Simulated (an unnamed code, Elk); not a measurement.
**Bi: computed DOS**

```
CELL_PARAMETERS angstrom
3.33628 -3.05540 0.00000
3.33628 3.05540 0.00000
-1.15098 0.00000 3.09291
ATOMIC_POSITIONS crystal
Bi 0.25180 0.25180 0.14900
Bi 0.74820 0.74820 0.85100
```

Structure: COD 8100521, as refined from experiment and not relaxed.

Spin–orbit coupling is left out, though it moves levels of the heavy atoms by tenths of an eV or more.

All numbers below come from DFT, PBE, all-electron APW+lo, Dirac cores, scalar-relativistic bands (Elk 11.2.3 with local patches).

Settings: a Γ-centred 8×8×11 k mesh, Fermi–Dirac smearing of 0.0272 eV, R·Kmax = 8 on the mean sphere radius, lmax = 10, no spin polarisation; the unnamed code's LAPW agrees with Elk's plain run of this crystal in finding no gap (where the two part, Elk's levels and gaps are left out).

Task: Which of the resolved shells contributes most within 0.3 eV of the Fermi level?

Result: Bi p, with 50 % of all states there; Bi s follows with 5 %.

Task: Tabulate the density of states.

Result: States per eV and cell, averaged over 0.4 eV, from -9.8 to 5.9 eV, with energies (bin centres) from the Fermi level; empty bins are left out. The partial columns, the largest 3 alone, are parts inside the muffin-tin spheres by angular momentum, or the part between the spheres (interstitial), summed over atoms of an element.
```csv
E (eV),total,Bi p,interstitial,Bi s
-9.7,0.86,0.02,0.15,0.67
-9.3,0.90,0.02,0.15,0.73
-8.9,0.59,0.01,0.09,0.49
-8.5,0.22,0.00,0.03,0.18
-8.1,0.02,0.00,0.00,0.02
-5.4,0.02,0.01,0.01,0.00
-5.0,0.15,0.06,0.08,0.00
-4.7,0.54,0.24,0.28,0.01
-4.3,1.09,0.49,0.56,0.02
-3.9,1.15,0.52,0.58,0.03
-3.5,1.21,0.56,0.59,0.03
-3.1,1.55,0.74,0.74,0.04
-2.7,1.51,0.73,0.70,0.05
-2.3,1.29,0.62,0.59,0.05
-2.0,1.31,0.63,0.58,0.06
-1.6,1.51,0.74,0.66,0.07
-1.2,1.32,0.65,0.57,0.06
-0.8,0.96,0.48,0.40,0.04
-0.4,1.04,0.52,0.43,0.05
0.0,1.13,0.56,0.47,0.06
0.4,1.22,0.61,0.50,0.06
0.7,0.96,0.49,0.38,0.04
1.1,0.76,0.38,0.31,0.03
1.5,1.04,0.51,0.43,0.04
1.9,1.51,0.75,0.63,0.04
2.3,1.82,0.91,0.76,0.04
2.7,1.71,0.87,0.70,0.03
3.1,1.54,0.79,0.62,0.03
3.4,1.42,0.75,0.56,0.02
3.8,1.14,0.63,0.43,0.02
4.2,1.04,0.56,0.40,0.01
4.6,0.95,0.48,0.39,0.01
5.0,0.90,0.37,0.43,0.01
5.4,0.86,0.25,0.49,0.01
5.8,0.97,0.18,0.63,0.01
```

Wall times with 2 atoms in the input: unnamed code, 2.5 min on one thread (processor not recorded). Time covers all that its run computed. Some hosts were shared, so the times are rough. The unnamed code was a development build.
